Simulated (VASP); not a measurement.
Runs of VASP 6.6.1 on TaRu. The cell holds a slab with vacuum, 8 atoms: a = 3.187 Å, b = 3.187 Å, c = 26.154 Å, α = 90.00°, β = 90.00°, γ = 90.00°. 

```tsv
level	potentials or basis	gap on the mesh (eV)	largest force (eV/Å)	work function (eV)
LDA	VASP PAW LDA potentials, release 64 (Ta_pv, Ru_pv)	none	3.53	4.46
PW91	VASP PAW PBE potentials, release 64 (Ta_pv, Ru_pv)	none	2.78	4.12
RPBE	VASP PAW PBE potentials, release 64 (Ta_pv, Ru_pv)	none	(c)	(b)
PBEsol	VASP PAW PBE potentials, release 64 (Ta_pv, Ru_pv)	none	3.25	4.18
PBE	VASP PAW PBE potentials, release 64 (Ta_pv, Ru_pv)	none	2.80	(a)
```

Alike in all rows: task work function; no spin polarisation; cell as given; k mesh 6 × 6 × 1; cutoff (eV) 520; smearing fermi-dirac 0.05 eV.

Problem. Fill in the values left out.

Solution. (a) 4.07; (b) 3.88; (c) 2.72.

Caveats: the PAW data sets were made with another functional, which shifts forces and pressure a little (some runs).

A k mesh can miss the band edges, and the runs leave out spin-orbit coupling on Ru, Ta.

A gap of «none» marks a metal or a gap under the smearing width.

Cost: 5 timed runs behind this took 4.5 to 5.5 min of wall time each (median 5.1 min), on one MPI rank of AMD EPYC 9R45 (Zen 5). Launch command: `mpirun -np 1 vasp_std > vasp.out`. The hosts were shared with other jobs.
